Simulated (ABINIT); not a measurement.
# InPd (Pm-3m) in ABINIT: settings compared, part 2 of 2

ABINIT 10.8.3 (patched build). Earlier steps stand in the parts before.

## (4) Optical spectrum, PBE

The input, run.abi:

```
# Datasets
ndtset 3

# Pseudopotentials
pp_dirpath "./"
pseudos "In.upf, Pd.upf"

# Structure
acell 3.27188478 3.27188478 3.27188478 Angstrom
rprim
     1.0000000000     0.0000000000     0.0000000000
     0.0000000000     1.0000000000     0.0000000000
     0.0000000000     0.0000000000     1.0000000000
ntypat 2
znucl 49 46
natom 2
typat 1 2
xred
            0.0            0.0            0.0
            1/2            1/2            1/2

# Plane-wave basis
ecut 35.0

# k points
ngkpt 12 12 12
nshiftk 1
shiftk 0.5 0.5 0.5
istwfk *1

# Exchange and correlation
ixc 11

# Bands and occupations
occopt 3
tsmear 0.00499791

# SCF cycle
nstep 80

# Output
iomode 3
prteig 0
prtebands 0

# Dataset 1: ground state
nband1 20
tolvrs1 1.0e-12
prtden1 1
prtwf1 0
kptopt1 1

# Dataset 2: empty bands at fixed density
iscf2 -3
getden2 1
nband2 26
nbdbuf2 4
tolwfr2 1.0e-12
nstep2 120
prtden2 0
kptopt2 1

# Dataset 3: wave functions and velocity matrix elements in the full zone
optdriver3 8
wfk_task3 "wfk_optics_fullbz"
getwfk3 2
nband3 22
kptopt3 1
prtevk3 1
inclvkb3 2
```

The input, optic.abi:

```
&FILES
 ddkfile_1 = 'runo_DS3_1_EVK.nc',
 ddkfile_2 = 'runo_DS3_2_EVK.nc',
 ddkfile_3 = 'runo_DS3_3_EVK.nc',
 wfkfile = 'runo_DS3_WFK.nc'
/
&PARAMETERS
 broadening = 0.003675,
 domega = 0.002,
 maxomega = 0.8,
 scissor = 0.000000,
 tolerance = 0.002
/
&COMPUTATIONS
 num_lin_comp = 1,
 lin_comp = 11,
 num_nonlin_comp = 0
/
```

Potentials or basis: PseudoDojo NC SR PBE v0.4.1 standard.

Started as:

```
$ abinit run.abi > log 2>&1
$ optic optic.abi > optic.log 2>&1
```

run.abo:

```text
.Version 10.8.3 of ABINIT
 DATASET    1 : space group Pm -3 m (#221); Bravais cP (primitive cubic)
================================================================================
 Values of the parameters that define the memory need for DATASET  1.
     intxc =       0    ionmov =       0      iscf =       7    lmnmax =       6
     lnmax =       6     mgfft =      36  mpssoang =       3    mqgrid =    3001
     natom =       2  nloc_mem =       1    nspden =       1   nspinor =       1
    nsppol =       1      nsym =      48    n1xccc =    2501    ntypat =       2
    occopt =       3   xclevel =       2
       mpw =        2353          nfft =       46656          nkpt =          56
================================================================================
================================================================================
[... 13 lines left out ...]
 DATASET    3 : space group Pm -3 m (#221); Bravais cP (primitive cubic)
================================================================================
 Values of the parameters that define the memory need for DATASET  3.
     intxc =       0    ionmov =       0      iscf =       7    lmnmax =       6
[... 425 lines left out ...]
================================================================================

 -outvars: echo values of variables after computation  --------
            acell      6.1829661497E+00  6.1829661497E+00  6.1829661497E+00 Bohr
           etotal1    -2.0197632963E+02
           etotal2    -2.0197632963E+02
           etotal3     0.0000000000E+00
            fcart1    -0.0000000000E+00 -0.0000000000E+00 -0.0000000000E+00
                      -0.0000000000E+00 -0.0000000000E+00 -0.0000000000E+00
            fcart3     0.0000000000E+00  0.0000000000E+00  0.0000000000E+00
                       0.0000000000E+00  0.0000000000E+00  0.0000000000E+00
           strten1    -9.2728746970E-05 -9.2728746970E-05 -9.2728746970E-05
                       0.0000000000E+00  0.0000000000E+00  0.0000000000E+00
           strten3     0.0000000000E+00  0.0000000000E+00  0.0000000000E+00
                       0.0000000000E+00  0.0000000000E+00  0.0000000000E+00
           xangst      0.0000000000E+00  0.0000000000E+00  0.0000000000E+00
                       1.6359423900E+00  1.6359423900E+00  1.6359423900E+00
             xred      0.0000000000E+00  0.0000000000E+00  0.0000000000E+00
                       5.0000000000E-01  5.0000000000E-01  5.0000000000E-01
 Calculation completed.
```

What came out:

| Quantity | Value |
| --- | --- |
| Free energy | -5496.0559 eV |

Dielectric function (mean over the directions given):
```
energy (eV)  real part  imaginary part
       0.33      13.75            0.33
       0.76      16.91            2.49
       1.31      12.74            5.60
       1.74      12.64            3.53
       2.29      11.70            7.45
       2.83       7.69           10.11
       3.27       3.06            6.64
       3.81       5.88            7.76
       4.25       4.16            9.20
       4.79       3.93            7.19
       5.33       2.07            8.25
       5.77       0.39            7.54
       6.31      -0.44            6.27
       6.75      -1.45            5.59
       7.29      -1.35            4.45
       7.84      -1.81            2.80
       8.27      -0.71            2.80
       8.82      -0.56            2.41
       9.36      -0.07            2.67
       9.80      -0.56            1.88
      10.34      -0.18            1.60
      10.78      -0.10            1.71
      11.32       0.19            1.31
      11.86       0.16            1.42
      12.30       0.29            1.42
      12.84       0.58            1.39
      13.28       0.52            1.71
      13.82       0.59            1.53
      14.37       0.05            1.74
      14.80      -0.09            1.34
      15.35       0.30            1.25
      15.89       0.16            1.25
      16.33       0.25            1.05
      16.87       0.29            0.80
      17.31       0.38            1.07
      17.85       0.35            0.99
      18.39       0.58            0.89
      18.83       0.30            0.88
      19.38       0.65            1.08
      19.92       0.47            1.12
```

Caveat: the cutoff is too short for stress, so the log's stress isn't used; the intraband (Drude) term is left out; spectra need much finer meshes, so this one isn't converged; independent-particle spectra lack excitons.

## (5) The runs side by side

| task | level | potentials or basis | cell | k mesh | cutoff (eV) | smearing | cutoff smearing ecutsm (Ha) | fine-grid cutoff | bands in the sums | broadening (eV) | scissor shift (eV) | pressure (GPa) |
| --- | --- | --- | --- | --- | --- | --- | --- | --- | --- | --- | --- | --- |
| positron lifetime | PBEsol | JTH PAW PBE v2.0 | cell relaxed at zero pressure by an earlier run | 6 × 6 × 6 | 599 | fermi-dirac 0.1 eV | 0.5 | 1197.3 eV | - | - | - | 0.0 |
| optical spectrum | PBEsol | PseudoDojo NC SR PBEsol v0.4.1 standard | as given | 12 × 12 × 12, shifted | 1007 | fermi-dirac 0.2 eV | - | - | 22 | 0.05 | 0 | -2.8 |
| optical spectrum | PBE | PseudoDojo NC SR PBE v0.4.1 standard | as given | 12 × 12 × 12, shifted | 952 | fermi-dirac 0.136 eV | - | - | 22 | 0.1 | 0 | - |

Alike in all rows: no spin polarisation.

Caveats: the intraband (Drude) term is left out (some runs); spectra need much finer meshes, so this one isn't converged (some runs); independent-particle spectra lack excitons (some runs); the PAW basis is incomplete for the positron (some runs); the PAW data sets were made with another functional, which shifts forces and pressure a little (some runs).

Total energies depend on the potentials used, so only differences within one code and one set of settings carry meaning.
